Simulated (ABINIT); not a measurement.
# LiO (Pm-3m) in ABINIT: a series of runs

One crystal, LiO, is run at these levels: LDA, PBEsol, BLYP, AM05; tasks: band structure.

Program: ABINIT 10.8.3 (patched build). These are calculated values, not measurements. Logs are shortened: lines on timing, memory, paths and dates and some standing lists are left out, and cuts for length are marked. The log counts tension as positive stress, the text compression.

### 1 Starting point

It takes space group Pm-3m (No. 221, cubic). Conventional cell: a = 2.538 Å, b = 2.538 Å, c = 2.538 Å, α = 90.00°, β = 90.00°, γ = 90.00°. Around O (site symmetry m-3m) lie 8 Li at 2.20 Å. Li (site symmetry m-3m) is surrounded by 8 O at 2.20 Å.

The cell comes from a database or a generator and needn't be the stable form of this composition.

### 2 Band structure, LDA

run.abi

```
# Datasets: ground state, then fixed potential
ndtset 2

# Pseudopotentials
pp_dirpath "./"
pseudos "O.GGA_PBE-JTH.xml, Li.GGA_PBE-JTH.xml"

# Structure
acell 3*1.0 Angstrom
rprim
     2.5381210000     0.0000000000     0.0000000000
     0.0000000000     2.5381210000     0.0000000000
     0.0000000000     0.0000000000     2.5381210000
ntypat 2
znucl 8 3
natom 2
typat 1 2
xred
     0.0000000000     0.0000000000     0.0000000000
     0.5000000000     0.5000000000     0.5000000000

# Plane-wave basis
ecut 761.918815 eV
pawecutdg 50.0

# Exchange and correlation
ixc 7

# Bands and occupations
occopt 3
tsmear 0.00183747

# SCF cycle
nstep 100

# Output
iomode 3
prtwf 0
prteig 0
prtebands 0
prtden1 1

# Dataset 1
kptopt1 1
ngkpt1 10 10 10
nshiftk1 1
shiftk1 0.0 0.0 0.0
nband1 9
tolvrs1 1.0e-9

# Dataset 2: bands along G-X-M-G-R-X
iscf2 -2
getden2 1
nband2 15
nbdbuf2 4
tolwfr2 1.0e-11
kptopt2 -5
ndivsm2 8
prteig2 1
kptbounds2
     0.0000000000     0.0000000000     0.0000000000
     0.0000000000     0.5000000000     0.0000000000
     0.5000000000     0.5000000000     0.0000000000
     0.0000000000     0.0000000000     0.0000000000
     0.5000000000     0.5000000000     0.5000000000
     0.0000000000     0.5000000000     0.0000000000
```

Potentials or basis: JTH PAW PBE v2.0.

Started as:

```console
> abinit run.abi > log 2>&1
```

run.abo:

```text
.Version 10.8.3 of ABINIT
 DATASET    1 : space group Pm -3 m (#221); Bravais cP (primitive cubic)
================================================================================
 Values of the parameters that define the memory need for DATASET  1.
     intxc =       0    ionmov =       0      iscf =      17    lmnmax =       9
     lnmax =       5     mgfft =      24  mpssoang =       2    mqgrid =    3001
     natom =       2  nloc_mem =       2    nspden =       1   nspinor =       1
    nsppol =       1      nsym =      48    n1xccc =       1    ntypat =       2
    occopt =       3   xclevel =       1
       mpw =         792          nfft =       13824          nkpt =          56
 PAW method is used; the additional fine FFT grid is defined by:
   mgfftf=        32    nfftf =     32768
================================================================================
================================================================================

 DATASET    2 : space group Pm -3 m (#221); Bravais cP (primitive cubic)
================================================================================
 Values of the parameters that define the memory need for DATASET  2.
     intxc =       0    ionmov =       0      iscf =      -2    lmnmax =       9
     lnmax =       5     mgfft =      24  mpssoang =       2    mqgrid =    3001
     natom =       2  nloc_mem =       2    nspden =       1   nspinor =       1
    nsppol =       1      nsym =      48    n1xccc =       1    ntypat =       2
    occopt =       3   xclevel =       1
       mpw =         799          nfft =       13824          nkpt =          53
 PAW method is used; the additional fine FFT grid is defined by:
   mgfftf=        32    nfftf =     32768
================================================================================
================================================================================

--------------------------------------------------------------------------------
------------- Echo of variables that govern the present computation ------------
--------------------------------------------------------------------------------
 -outvars: echo values of preprocessed input variables --------
            acell      1.8897261259E+00  1.8897261259E+00  1.8897261259E+00 Bohr
              amu      1.59994000E+01  6.94100000E+00
             ecut      2.80000000E+01 Hartree
           getden1          0
           getden2          1
             iscf1         17
             iscf2         -2
                       outvar_i_n : Printing only first  50 k-points.
              ixc           7
           jdtset        1    2
                       outvar_i_n : Printing only first  50 k-points.
           kptopt1          1
           kptopt2         -5
         kptrlatt       10    0    0      0   10    0      0    0   10
          kptrlen1     4.79635356E+01
          kptrlen2     3.00000000E+01
            natom           2
            nband1          9
            nband2         15
           nbdbuf1          0
           nbdbuf2          4
           ndtset           2
           ndivsm1          0
           ndivsm2          8
            ngfft          24      24      24
          ngfftdg          32      32      32
             nkpt1         56
             nkpt2         53
            nstep         100
             nsym          48
           ntypat           2
                       prtocc : prtvol=0, do not print more k-points.
           occopt           3
        pawecutdg      5.00000000E+01 Hartree
        prtebands           0
           prteig1          0
           prteig2          1
            prtwf           0
            rprim      2.5381210000E+00  0.0000000000E+00  0.0000000000E+00
                       0.0000000000E+00  2.5381210000E+00  0.0000000000E+00
                       0.0000000000E+00  0.0000000000E+00  2.5381210000E+00
           shiftk1     0.00000000E+00  0.00000000E+00  0.00000000E+00
           shiftk2     5.00000000E-01  5.00000000E-01  5.00000000E-01
          spgroup         221
           tolvrs1     1.00000000E-09
           tolvrs2     0.00000000E+00
           tolwfr1     0.00000000E+00
           tolwfr2     1.00000000E-11
           tsmear      1.83747000E-03 Hartree
            typat      1  2
           useylm           1
                       outvars : Printing only first  50 k-points.
           xangst      0.0000000000E+00  0.0000000000E+00  0.0000000000E+00
                       1.2690605000E+00  1.2690605000E+00  1.2690605000E+00
            xcart      0.0000000000E+00  0.0000000000E+00  0.0000000000E+00
                       2.3981767822E+00  2.3981767822E+00  2.3981767822E+00
             xred      0.0000000000E+00  0.0000000000E+00  0.0000000000E+00
[... 221 lines left out ...]
 Exchange-correlation functional for the present dataset will be:
  LDA: Perdew-Wang 92 LSD fit to Ceperley-Alder data - ixc=7
  J.P.Perdew and Y.Wang, PRB 45, 13244 (1992)

 Real(R)+Recip(G) space primitive vectors, cartesian coordinates (Bohr,Bohr^-1):
 R(1)=  4.7963536  0.0000000  0.0000000  G(1)=  0.2084917  0.0000000  0.0000000
 R(2)=  0.0000000  4.7963536  0.0000000  G(2)=  0.0000000  0.2084917  0.0000000
 R(3)=  0.0000000  0.0000000  4.7963536  G(3)=  0.0000000  0.0000000  0.2084917
 Unit cell volume ucvol=  1.1034015E+02 bohr^3
 Angles (23,13,12)=  9.00000000E+01  9.00000000E+01  9.00000000E+01 degrees

 Coarse grid specifications (used for wave-functions):

 getcut: wavevector=  0.0000  0.0000  0.0000  ngfft=  24  24  24
         ecut(hartree)=     28.000   => boxcut(ratio)=   2.10066

 Fine grid specifications (used for densities):

 getcut: wavevector=  0.0000  0.0000  0.0000  ngfft=  32  32  32
         ecut(hartree)=     50.000   => boxcut(ratio)=   2.09599
--------------------------------------------------------------------------------

================================================================================
 Non-SCF case, kpt    1 (  0.00000  0.00000  0.00000), residuals and eigenvalues=
  4.84E-12  3.29E-12  7.15E-12  2.59E-12  4.88E-12  9.50E-12  1.57E-12  3.04E-13
  6.41E-13  5.42E-12  8.91E-13  5.66E-07  1.08E-06  7.87E-05  4.48E-04
 -1.5258E+00 -6.1182E-01  1.6406E-02  1.6406E-02  1.6406E-02  3.3857E-01
  6.4555E-01  6.4555E-01  7.6914E-01  7.6914E-01  7.6914E-01  1.3754E+00
  1.3754E+00  1.3755E+00  1.4840E+00
 Non-SCF case, kpt    2 (  0.00000  0.06250  0.00000), residuals and eigenvalues=
  8.29E-12  1.37E-12  6.30E-12  5.77E-13  1.67E-12  8.14E-13  1.12E-12  4.08E-12
  1.03E-12  3.07E-12  3.52E-12  6.16E-08  2.34E-06  8.40E-06  2.31E-05
 -1.5258E+00 -6.1078E-01  9.1927E-03  1.7176E-02  1.7176E-02  3.4189E-01
  6.3229E-01  6.4886E-01  7.6742E-01  7.6742E-01  7.9231E-01  1.3510E+00
[... 293 lines left out ...]
  5.4625E-01  6.3767E-01  7.2959E-01  8.3936E-01  9.9498E-01  1.1104E+00
  1.2487E+00  1.3052E+00  1.4208E+00
 Non-SCF case, kpt   52 (  0.04545  0.50000  0.04545), residuals and eigenvalues=
  4.32E-12  7.95E-13  6.85E-12  2.61E-12  1.13E-12  5.77E-13  1.58E-12  3.24E-12
  1.37E-12  1.46E-12  1.08E-12  4.34E-09  1.17E-08  5.44E-07  6.41E-04
 -1.5235E+00 -5.7927E-01 -1.3174E-01  3.3329E-02  3.5678E-02  3.7102E-01
  5.5348E-01  6.8819E-01  7.1791E-01  8.3317E-01  9.2379E-01  1.1813E+00
  1.2240E+00  1.3363E+00  1.4468E+00
 Non-SCF case, kpt   53 (  0.00000  0.50000  0.00000), residuals and eigenvalues=
  4.77E-12  2.39E-12  4.73E-12  7.54E-12  7.48E-12  3.60E-13  4.87E-12  6.83E-12
  7.53E-12  6.24E-12  3.49E-12  2.00E-10  5.87E-08  5.51E-07  4.01E-04
 -1.5236E+00 -5.8061E-01 -1.3246E-01  3.8113E-02  3.8113E-02  3.6421E-01
  5.5588E-01  7.1391E-01  7.1391E-01  8.3103E-01  8.9118E-01  1.2158E+00
  1.2158E+00  1.3399E+00  1.4263E+00

--- !ResultsGS
iteration_state: {dtset: 2, }
comment   : Summary of ground state results
lattice_vectors:
- [  4.7963536,   0.0000000,   0.0000000, ]
- [  0.0000000,   4.7963536,   0.0000000, ]
- [  0.0000000,   0.0000000,   4.7963536, ]
lattice_lengths: [   4.79635,    4.79635,    4.79635, ]
lattice_angles: [ 90.000,  90.000,  90.000, ] # degrees, (23, 13, 12)
lattice_volume:   1.1034015E+02
convergence: {deltae:  0.000E+00, res2:  0.000E+00, residm:  9.987E-12, diffor:  0.000E+00, }
etotal    :  -2.35459651E+01
entropy   :   0.00000000E+00
fermie    :   2.35577394E-02
cartesian_stress_tensor: null
pressure_GPa: null
xred      :
- [  0.0000E+00,   0.0000E+00,   0.0000E+00,  O]
- [  5.0000E-01,   5.0000E-01,   5.0000E-01, Li]
cartesian_forces: null
force_length_stats: {min: null, max: null, mean: null, }
...

 Integrated electronic density in atomic spheres:
 ------------------------------------------------
 Atom  Sphere_radius  Integrated_density
    1        1.41465          4.38411596
    2        1.60265          2.08515419

================================================================================

 ----iterations are completed or convergence reached----

 Mean square residual over all n,k,spin=   35.264E-13; max=  99.871E-13
 reduced coordinates (array xred) for    2 atoms
       0.000000000000      0.000000000000      0.000000000000
       0.500000000000      0.500000000000      0.500000000000

 cartesian coordinates (angstrom) at end:
    1      0.00000000000000     0.00000000000000     0.00000000000000
    2      1.26906050000000     1.26906050000000     1.26906050000000
 length scales=  1.889726125908  1.889726125908  1.889726125908 bohr
              =  1.000000000000  1.000000000000  1.000000000000 angstroms
 Eigenvalues (hartree) for nkpt=  53  k points:
 kpt#   1, nband= 15, wtk=  1.00000, kpt=  0.0000  0.0000  0.0000 (reduced coord)
  -1.52585   -0.61182    0.01641    0.01641    0.01641    0.33857    0.64555    0.64555
   0.76914    0.76914    0.76914    1.37543    1.37543    1.37548    1.48403
 kpt#   2, nband= 15, wtk=  1.00000, kpt=  0.0000  0.0625  0.0000 (reduced coord)
  -1.52576   -0.61078    0.00919    0.01718    0.01718    0.34189    0.63229    0.64886
   0.76742    0.76742    0.79231    1.35104    1.35105    1.37859    1.39888
 kpt#   3, nband= 15, wtk=  1.00000, kpt=  0.0000  0.1250  0.0000 (reduced coord)
  -1.52552   -0.60777   -0.01019    0.01940    0.01940    0.34984    0.60794    0.65879
   0.76234    0.76234    0.84636    1.30314    1.30893    1.30893    1.38802
 kpt#   4, nband= 15, wtk=  1.00000, kpt=  0.0000  0.1875  0.0000 (reduced coord)
  -1.52516   -0.60311   -0.03680    0.02279    0.02279    0.35831    0.58633    0.67531
   0.75423    0.75423    0.91717    1.21351    1.27199    1.27199    1.40362
 kpt#   5, nband= 15, wtk=  1.00000, kpt=  0.0000  0.2500  0.0000 (reduced coord)
  -1.52473   -0.59734   -0.06554    0.02687    0.02687    0.36409    0.57108    0.69836
   0.74394    0.74394    0.99989    1.13052    1.24515    1.24515    1.42606
 kpt#   6, nband= 15, wtk=  1.00000, kpt=  0.0000  0.3125  0.0000 (reduced coord)
  -1.52430   -0.59125   -0.09223    0.03108    0.03108    0.36628    0.56215    0.72781
[... 128 lines left out ...]
  -1.52252   -0.56094   -0.11998   -0.01465    0.00498    0.43686    0.51692    0.53538
   0.77207    0.86090    0.96816    1.16179    1.17934    1.34455    1.45303
 kpt#  50, nband= 15, wtk=  1.00000, kpt=  0.1364  0.5000  0.1364 (reduced coord)
  -1.52296   -0.56908   -0.12566    0.00341    0.01806    0.41352    0.53410    0.58468
   0.74807    0.84890    1.03489    1.08230    1.23592    1.28916    1.42417
 kpt#  51, nband= 15, wtk=  1.00000, kpt=  0.0909  0.5000  0.0909 (reduced coord)
  -1.52330   -0.57534   -0.12953    0.02056    0.02869    0.38927    0.54625    0.63767
   0.72959    0.83936    0.99498    1.11039    1.24868    1.30519    1.42078
 kpt#  52, nband= 15, wtk=  1.00000, kpt=  0.0455  0.5000  0.0455 (reduced coord)
  -1.52352   -0.57927   -0.13174    0.03333    0.03568    0.37102    0.55348    0.68819
   0.71791    0.83317    0.92379    1.18128    1.22404    1.33626    1.44678
 kpt#  53, nband= 15, wtk=  1.00000, kpt=  0.0000  0.5000  0.0000 (reduced coord)
  -1.52360   -0.58061   -0.13246    0.03811    0.03811    0.36421    0.55588    0.71391
   0.71391    0.83103    0.89118    1.21576    1.21576    1.33988    1.42626

== END DATASET(S) ==============================================================
================================================================================

 -outvars: echo values of variables after computation  --------
            acell      1.8897261259E+00  1.8897261259E+00  1.8897261259E+00 Bohr
           etotal1    -2.3545965112E+01
            fcart1    -0.0000000000E+00 -0.0000000000E+00 -0.0000000000E+00
                      -0.0000000000E+00 -0.0000000000E+00 -0.0000000000E+00
            rprim      2.5381210000E+00  0.0000000000E+00  0.0000000000E+00
                       0.0000000000E+00  2.5381210000E+00  0.0000000000E+00
                       0.0000000000E+00  0.0000000000E+00  2.5381210000E+00
           strten1     4.4491717401E-04  4.4491717401E-04  4.4491717401E-04
                       0.0000000000E+00  0.0000000000E+00  0.0000000000E+00
           xangst      0.0000000000E+00  0.0000000000E+00  0.0000000000E+00
                       1.2690605000E+00  1.2690605000E+00  1.2690605000E+00
             xred      0.0000000000E+00  0.0000000000E+00  0.0000000000E+00
                       5.0000000000E-01  5.0000000000E-01  5.0000000000E-01
 Calculation completed.
```

Run time: 8.4 s. Hardware: 1 thread of Intel Xeon 6975P-C (Granite Rapids), shared host; peak memory 0.09 GiB.

Results:

```yaml
Free_energy: -640.7184 eV
Pressure: -13.1 GPa
Band_gap_on_the_k_mesh: none (metal or under the smearing width)
Valence_electrons_inside_the_program's_atomic_spheres: O 4.38; Li 2.09
```

Levels at the corners of the path, in eV from the Fermi level:
```csv
point,band 1,band 2,band 3,band 4,band 5,band 6,band 7,band 8,band 9,band 10
Γ,-42.16,-17.29,-0.19,-0.19,-0.19,8.57,16.93,16.93,20.29,20.29
X,-42.10,-16.44,-4.25,0.40,0.40,9.27,14.49,18.79,18.79,21.97
M,-42.05,-15.39,-3.74,-3.74,0.80,11.73,13.63,13.63,19.35,22.69
Γ,-42.16,-17.29,-0.19,-0.19,-0.19,8.57,16.93,16.93,20.29,20.29
R,-42.00,-14.56,-2.32,-2.32,-2.32,9.37,9.37,9.37,24.60,24.72
X,-42.10,-16.44,-4.25,0.40,0.40,9.27,14.49,18.79,18.79,21.97
```

Caveat: the PAW data sets were made with another functional, which shifts forces and pressure a little; an odd number of electrons without spin polarisation forces a metal; a magnetic or distorted state may lie lower.

### 3 Band structure, PBEsol

Changes to run.abi since step 2:

```diff
@@ -24,5 +24,6 @@
 pawecutdg 50.0
+pawxcdev 0
 
 # Exchange and correlation
-ixc 7
+ixc -116133
```

Potentials or basis: JTH PAW PBE v2.0.

Started as:

```console
> abinit run.abi > log 2>&1
```

run.abo:

```text
.Version 10.8.3 of ABINIT
 DATASET    1 : space group Pm -3 m (#221); Bravais cP (primitive cubic)
================================================================================
 Values of the parameters that define the memory need for DATASET  1.
     intxc =       0    ionmov =       0      iscf =      17    lmnmax =       9
     lnmax =       5     mgfft =      24  mpssoang =       2    mqgrid =    3001
     natom =       2  nloc_mem =       2    nspden =       1   nspinor =       1
    nsppol =       1      nsym =      48    n1xccc =       1    ntypat =       2
    occopt =       3   xclevel =       2
       mpw =         792          nfft =       13824          nkpt =          56
 PAW method is used; the additional fine FFT grid is defined by:
   mgfftf=        32    nfftf =     32768
================================================================================
================================================================================

 DATASET    2 : space group Pm -3 m (#221); Bravais cP (primitive cubic)
================================================================================
 Values of the parameters that define the memory need for DATASET  2.
     intxc =       0    ionmov =       0      iscf =      -2    lmnmax =       9
     lnmax =       5     mgfft =      24  mpssoang =       2    mqgrid =    3001
     natom =       2  nloc_mem =       2    nspden =       1   nspinor =       1
    nsppol =       1      nsym =      48    n1xccc =       1    ntypat =       2
    occopt =       3   xclevel =       2
       mpw =         799          nfft =       13824          nkpt =          53
 PAW method is used; the additional fine FFT grid is defined by:
   mgfftf=        32    nfftf =     32768
[... 810 lines left out ...]
   0.79091    0.87305    0.98039    1.17841    1.19416    1.35884    1.46775
 kpt#  50, nband= 15, wtk=  1.00000, kpt=  0.1364  0.5000  0.1364 (reduced coord)
  -1.53033   -0.56859   -0.11608    0.01299    0.02755    0.42742    0.54712    0.60158
   0.76731    0.86045    1.04772    1.09657    1.25241    1.30396    1.43877
 kpt#  51, nband= 15, wtk=  1.00000, kpt=  0.0909  0.5000  0.0909 (reduced coord)
  -1.53066   -0.57470   -0.12005    0.03011    0.03819    0.40272    0.55922    0.65516
   0.74909    0.85040    1.00854    1.12409    1.26392    1.32102    1.43511
 kpt#  52, nband= 15, wtk=  1.00000, kpt=  0.0455  0.5000  0.0455 (reduced coord)
  -1.53087   -0.57854   -0.12234    0.04285    0.04518    0.38420    0.56645    0.70680
   0.73757    0.84387    0.93617    1.19611    1.23957    1.35092    1.46237
 kpt#  53, nband= 15, wtk=  1.00000, kpt=  0.0000  0.5000  0.0000 (reduced coord)
  -1.53094   -0.57985   -0.12309    0.04762    0.04762    0.37730    0.56885    0.73362
   0.73362    0.84160    0.90243    1.23141    1.23141    1.35423    1.44154

== END DATASET(S) ==============================================================
================================================================================

 -outvars: echo values of variables after computation  --------
            acell      1.8897261259E+00  1.8897261259E+00  1.8897261259E+00 Bohr
           etotal1    -2.3549331990E+01
            fcart1    -0.0000000000E+00 -0.0000000000E+00 -0.0000000000E+00
                      -0.0000000000E+00 -0.0000000000E+00 -0.0000000000E+00
            rprim      2.5381210000E+00  0.0000000000E+00  0.0000000000E+00
                       0.0000000000E+00  2.5381210000E+00  0.0000000000E+00
                       0.0000000000E+00  0.0000000000E+00  2.5381210000E+00
           strten1     2.8442366868E-04  2.8442366868E-04  2.8442366868E-04
                       0.0000000000E+00  0.0000000000E+00  0.0000000000E+00
           xangst      0.0000000000E+00  0.0000000000E+00  0.0000000000E+00
                       1.2690605000E+00  1.2690605000E+00  1.2690605000E+00
             xred      0.0000000000E+00  0.0000000000E+00  0.0000000000E+00
                       5.0000000000E-01  5.0000000000E-01  5.0000000000E-01
 Calculation completed.
```

Run time: 11 s. Hardware: 1 thread of Intel Xeon 6975P-C (Granite Rapids), shared host; peak memory 0.1 GiB.

Results:

```
Free energy                                           : -640.8100 eV
Pressure                                              : -8.4 GPa
Band gap on the k mesh                                : none (metal or under the smearing width)
Valence electrons inside the program's atomic spheres : O 4.39; Li 2.08
```

Levels at the corners of the path, in eV from the Fermi level:
```tsv
point	band 2	band 3	band 4	band 5	band 6	band 7	band 8	band 9
Γ	-17.52	-0.19	-0.19	-0.19	8.53	16.96	16.96	20.61
X	-16.68	-4.25	0.39	0.39	9.37	14.58	19.06	19.06
M	-15.66	-3.72	-3.72	0.79	11.79	13.82	13.82	19.37
Γ	-17.52	-0.19	-0.19	-0.19	8.53	16.96	16.96	20.61
R	-14.84	-2.32	-2.32	-2.32	9.54	9.54	9.54	24.78
X	-16.68	-4.25	0.39	0.39	9.37	14.58	19.06	19.06
```

Caveat: the PAW data sets were made with another functional, which shifts forces and pressure a little; an odd number of electrons without spin polarisation forces a metal; a magnetic or distorted state may lie lower.

(Continued in part 2 of 2.)
